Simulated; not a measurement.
BaSrO2:

```
Ba Sr O
1.0
     3.84186    0.00000    0.00000
     0.00000    3.84186    0.00000
     0.00000    0.00000    5.42780
Ba Sr O
1 1 2
Direct
  0.50000 0.50000 0.50000
  0.00000 0.00000 0.00000
  0.00000 0.00000 0.50000
  0.50000 0.50000 0.00000
```

The cell comes from a database or a generator and needn't be the stable form of this composition.

```yaml
Program: an electronic-structure code
Task: single point
Functional: PBE
Potentials_or_basis: built-in PAW
Cutoff: "420 eV (not typed: the program's choice for these potentials)"
k_mesh: 7 × 7 × 5
Occupations: fermi-dirac, width 0.05 eV
Spin: no spin polarisation
```

On this cell: pressure -1.1 GPa; largest force under 0.003 eV/Å; band gap on the k mesh 2.37 eV, indirect (least direct gap 2.47 eV).

The same run follows on a disturbed copy (atoms moved at random, drawn with an rms of 0.05 Å):

```
Ba Sr O
1.0
     3.84186    0.00000    0.00000
     0.00000    3.84186    0.00000
     0.00000    0.00000    5.42780
Ba Sr O
1 1 2
Cartesian
  1.9516 1.9708 2.7097
  -0.0173 -0.0427 -0.0166
  -0.0056 0.0351 2.7189
  1.9010 1.8904 -0.0113
```

Problem. What changes?

Solution. The energy moves by +3.0 meV/atom; pressure -1.1 GPa; largest force 0.204 eV/Å; band gap on the k mesh 2.38 eV, indirect (least direct gap 2.47 eV).

Forces on the atoms (eV/Å):
```
Ba  -0.115 -0.162 -0.047
Sr   0.079  0.180  0.024
O    0.027 -0.053  0.010
O    0.009  0.035  0.014
```

Stress tensor (GPa, compression positive):
```
-1.09  0.04  0.01
 0.04 -1.18  0.02
 0.01  0.02 -1.15
```

Caveats: odd divisions of the mesh miss points on the zone boundary, where band edges often lie, so the gap on the mesh can be too wide; spin-orbit coupling is left out, which moves the levels of the heavy elements.

A k mesh can miss the band edges.

Run times: of two timed runs behind this (PBE single point; inputs of 4 atoms), the shorter took 1.5 s of wall time and the longer 10 s, on 2 threads of Arm Neoverse V2. Launch command: `dft run input.yaml --threads 2 --pin off --max-ram 5120MiB --backend cpu --events-out ev --progress --plain --runs-dir out`. The hosts were shared with other jobs. The program was a development build.
